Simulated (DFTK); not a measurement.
# AgI (Fm-3m) in DFTK: equation of state

How stiff is AgI in PBEsol, and what volume does it want? The cell is scaled to several volumes.

All numbers are computed with DFTK 0.8.2; they aren't measurements. Logs are shortened: lines on timing, memory, paths and dates and some standing lists are left out, and cuts for length are marked.

## 1. The structure

It takes space group Fm-3m (No. 225, cubic). The conventional cell has a = 6.169 Å, b = 6.169 Å, c = 6.169 Å, α = 90.00°, β = 90.00°, γ = 90.00°. I (site symmetry m-3m) has 6 Ag at 3.08 Å as nearest neighbours. Ag (site symmetry m-3m) is surrounded by 6 I at 3.08 Å.

Measurements of this composition are mostly on another form, of space group No. 229.

## 2. Equation of state, PBEsol

Contents of run.jl:

```julia
using DFTK
using PseudoPotentialData
using Unitful, UnitfulAtomic
using LinearAlgebra, Printf
include("save.jl")
disable_threading()

# lattice vectors are the columns
lattice = austrip(1u"Å") * [           0.0         3.0845         3.0845;
                   3.0845            0.0         3.0845;
                   3.0845         3.0845            0.0]
symbols   = [:I, :Ag]
positions = [[0.5, 0.5, 0.5],
             [0.0, 0.0, 0.0]]
pseudopotentials = PseudoFamily("dojo.nc.sr.pbesol.v0_4_1.standard.upf")
elements = Dict(s => ElementPsp(s, pseudopotentials) for s in unique(symbols))
atoms    = [elements[s] for s in symbols]

build_model(lattice, positions; symmetries=true) =
    model_DFT(lattice, atoms, positions;
              functionals=PBEsol(),
              temperature=austrip(0.05u"eV"),
              smearing=Smearing.FermiDirac(),
              symmetries)
Ecut  = 41.0  # hartree
kgrid = [8, 8, 8]
tol   = 1e-6
to_GPa = ustrip(uconvert(u"GPa", 1u"hartree/bohr^3"))

results["points"] = []
for scale in [0.94, 0.96, 0.98, 1.0, 1.02, 1.04, 1.06]
    println("\n=== scale = ", scale)
    model = build_model(cbrt(scale) * lattice, positions)
    basis = PlaneWaveBasis(model; Ecut, kgrid)
    t0 = time()
    scfres = self_consistent_field(basis;
                                   tol,
                                   nbandsalg=AdaptiveBands(model; n_bands_converge=18))
    seconds = time() - t0
    @printf "SCF: %d iterations, %.1f s\n" scfres.n_iter seconds
    forces = compute_forces_cart(scfres)
    stress = compute_stresses_cart(scfres)
    @printf "V = %.5f Å^3  F = %.8f Ha  max force = %.5f eV/Å  p = %.4f GPa\n" ustrip(auconvert(u"Å^3", model.unit_cell_volume)) scfres.energies.total ustrip(auconvert(u"eV/Å", maximum(norm, forces))) (-tr(stress) / 3 * to_GPa)
    push!(results["points"], save_scf!(scfres; forces, stress, d=Dict{String,Any}("seconds" => seconds, "n_matvec" => get(scfres, :n_matvec, 0))))
end

# third-order Birch-Murnaghan fit in x = V^(-2/3)
V = [0.94, 0.96, 0.98, 1.0, 1.02, 1.04, 1.06] * abs(det(lattice))
E = [p["total"] for p in results["points"]]
x = V .^ (-2 / 3)
c = [x .^ 0 x x .^ 2 x .^ 3] \ E
Δ = c[3]^2 - 3c[2] * c[4]
if Δ > 0
    x0 = (-c[3] + sqrt(Δ)) / 3c[4]
    B0 = 4 / 9 * x0^(7 / 2) * (2c[3] + 6c[4] * x0)
    @printf "V0 = %.4f Å^3  B0 = %.2f GPa\n" ustrip(auconvert(u"Å^3", x0^(-3 / 2))) B0 * to_GPa
end
```

Potentials or basis: dojo.nc.sr.pbesol.v0_4_1.standard.upf (PBEsol).

Started as:

```bash
> julia --threads=1 run.jl  # save.jl only writes the numbers to a file and isn't shown; printed stress counts tension as positive; times include loading and compiling
```

Output:

```text
=== scale = 0.94
n     Energy            log10(ΔE)   log10(Δρ)   Diag   Δtime
---   ---------------   ---------   ---------   ----   ------
  1   -167.8431775709                   -1.08    4.8    13.1s
  2   -167.8522966344       -2.04       -1.28    1.0    5.60s
  3   -167.8589574034       -2.18       -1.98    2.4    7.55s
  4   -167.8591985431       -3.62       -2.23    2.0    6.05s
  5   -167.8592939003       -4.02       -3.04    2.0    7.16s
  6   -167.8592954568       -5.81       -3.31    2.9    8.14s
  7   -167.8592954878       -7.51       -3.49    1.2    5.14s
  8   -167.8592955419       -7.27       -4.30    1.2    6.04s
  9   -167.8592955447       -8.56       -4.87    2.4    6.77s
 10   -167.8592955449       -9.72       -5.20    2.3    7.34s
[... 59 further cycles ...]
  2   -167.8467157145       -2.13       -1.27    1.0    8.49s
  3   -167.8536134675       -2.16       -1.82    2.2    10.2s
  4   -167.8541992975       -3.23       -2.16    2.0    9.42s
  5   -167.8543321400       -3.88       -2.75    2.1    9.11s
  6   -167.8543411940       -5.04       -3.36    2.8    10.4s
  7   -167.8543412767       -7.08       -3.86    1.7    9.35s
  8   -167.8543413111       -7.46       -4.38    2.0    10.2s
  9   -167.8543413132       -8.66       -5.20    2.1    10.3s
 10   -167.8543413133      -10.28       -5.85    2.3    9.49s
 11   -167.8543413133      -11.90       -6.46    2.3    12.5s
SCF: 11 iterations, 115.2 s
V = 62.21430 Å^3  F = -167.85434131 Ha  max force = 0.00000 eV/Å  p = -4.6142 GPa
V0 = 53.8129 Å^3  B0 = 46.45 GPa
```

Run time: 23 min. Hardware: 1 thread of Intel Xeon Platinum 8488C (Sapphire Rapids), shared host; peak memory 2 GiB.

What came out:

- Equilibrium volume: 26.91 Å³/atom (rough: see the caveat)
- Bulk modulus: 46 GPa (rough)

Energy against volume, from the lowest point:
```csv
volume (Å³/atom),energy (meV/atom)
27.586,0.00
28.173,5.47
28.759,13.69
29.346,24.30
29.933,36.96
30.520,51.41
31.107,67.41
```

Caveat: the minimum lies near or beyond the end of the volumes run. Spin-orbit coupling is left out, which matters for the levels of I.

## 3. Single point, PBEsol, 27.59 Å³/atom (volume scaled by 0.94)

run.jl is that of step 2.

Potentials or basis: dojo.nc.sr.pbesol.v0_4_1.standard.upf (PBEsol).

Started as:

```bash
> julia --threads=1 run.jl  # one pass of the loop, scale = 0.94; save.jl only writes the numbers to a file and isn't shown; printed stress counts tension as positive; times include loading and compiling
```

Wall time 87 s (1 thread of Intel Xeon Platinum 8488C (Sapphire Rapids), shared host).

It converged, with:

```yaml
Free_energy: -4567.6841 eV
Pressure: -1.1 GPa
Band_gap_on_the_k_mesh: 0.46 eV, indirect (least direct gap 2.35 eV)
```

Caveat: the minimum lies near or beyond the end of the volumes run; spin-orbit coupling is left out, which moves the levels of the heavy elements.

## 4. Single point, PBEsol, 28.17 Å³/atom (volume scaled by 0.96)

run.jl is that of step 3.

Started as:

```bash
> julia --threads=1 run.jl  # one pass of the loop, scale = 0.96; save.jl only writes the numbers to a file and isn't shown; printed stress counts tension as positive; times include loading and compiling
```

Wall time 86 s (1 thread of Intel Xeon Platinum 8488C (Sapphire Rapids), shared host).

It converged, with:

| Item | Value |
| --- | --- |
| Free energy | -4567.6732 eV |
| Pressure | -1.9 GPa |
| Band gap on the k mesh | 0.52 eV, indirect (least direct gap 2.27 eV) |

Caveat: the minimum lies near or beyond the end of the volumes run; spin-orbit coupling is left out, which moves the levels of the heavy elements.

## 5. Single point, PBEsol, 28.76 Å³/atom (volume scaled by 0.98)

run.jl is that of step 4.

Started as:

```bash
> julia --threads=1 run.jl  # one pass of the loop, scale = 0.98; save.jl only writes the numbers to a file and isn't shown; printed stress counts tension as positive; times include loading and compiling
```

Run time: 85 s. Hardware: 1 thread of Intel Xeon Platinum 8488C (Sapphire Rapids), shared host.

The run converged. Its results:

* Free energy: -4567.6567 eV
* Pressure: -2.6 GPa
* Band gap on the k mesh: 0.58 eV, indirect (least direct gap 2.20 eV)

Caveat: the minimum lies near or beyond the end of the volumes run; spin-orbit coupling is left out, which moves the levels of the heavy elements.

## 6. Single point, PBEsol, 29.35 Å³/atom

run.jl is that of step 5.

Potentials or basis: dojo.nc.sr.pbesol.v0_4_1.standard.upf (PBEsol).

Started as:

```bash
> julia --threads=1 run.jl  # one pass of the loop, scale = 1.0; save.jl only writes the numbers to a file and isn't shown; printed stress counts tension as positive; times include loading and compiling
```

Run time: 84 s. Hardware: 1 thread of Intel Xeon Platinum 8488C (Sapphire Rapids), shared host.

It converged, with:

```
Free energy            : -4567.6355 eV
Pressure               : -3.2 GPa
Band gap on the k mesh : 0.63 eV, indirect (least direct gap 2.12 eV)
```

Caveat: the minimum lies near or beyond the end of the volumes run; spin-orbit coupling is left out, which moves the levels of the heavy elements.

## 7. Single point, PBEsol, 29.93 Å³/atom (volume scaled by 1.02)

run.jl is that of step 6.

Started as:

```bash
> julia --threads=1 run.jl  # one pass of the loop, scale = 1.02; save.jl only writes the numbers to a file and isn't shown; printed stress counts tension as positive; times include loading and compiling
```

Run time: 91 s. Hardware: 1 thread of Intel Xeon Platinum 8488C (Sapphire Rapids), shared host.

Results (log left out):

```yaml
Free_energy: -4567.6102 eV
Pressure: -3.8 GPa
Band_gap_on_the_k_mesh: 0.68 eV, indirect (least direct gap 2.06 eV)
```

Caveat: the minimum lies near or beyond the end of the volumes run; spin-orbit coupling is left out, which moves the levels of the heavy elements.

## 8. Single point, PBEsol, 30.52 Å³/atom (volume scaled by 1.04)

run.jl is that of step 7.

Started as:

```bash
> julia --threads=1 run.jl  # one pass of the loop, scale = 1.04; save.jl only writes the numbers to a file and isn't shown; printed stress counts tension as positive; times include loading and compiling
```

It took 2.1 min on 1 thread of Intel Xeon Platinum 8488C (Sapphire Rapids), shared host.

It converged, with:

```yaml
Free_energy: -4567.5813 eV
Pressure: -4.2 GPa
Band_gap_on_the_k_mesh: 0.73 eV, indirect (least direct gap 2.00 eV)
```

Caveat: the minimum lies near or beyond the end of the volumes run; spin-orbit coupling is left out, which moves the levels of the heavy elements.

## 9. Single point, PBEsol, 31.11 Å³/atom (volume scaled by 1.06)

run.jl is that of step 8.

Potentials or basis: dojo.nc.sr.pbesol.v0_4_1.standard.upf (PBEsol).

Started as:

```bash
> julia --threads=1 run.jl  # one pass of the loop, scale = 1.06; save.jl only writes the numbers to a file and isn't shown; printed stress counts tension as positive; times include loading and compiling
```

It took 1.9 min on 1 thread of Intel Xeon Platinum 8488C (Sapphire Rapids), shared host.

The run converged. Its results:

```yaml
Free_energy: -4567.5493 eV
Pressure: -4.6 GPa
Band_gap_on_the_k_mesh: 0.78 eV, indirect (least direct gap 1.94 eV)
```

Caveat: the minimum lies near or beyond the end of the volumes run; spin-orbit coupling is left out, which moves the levels of the heavy elements.
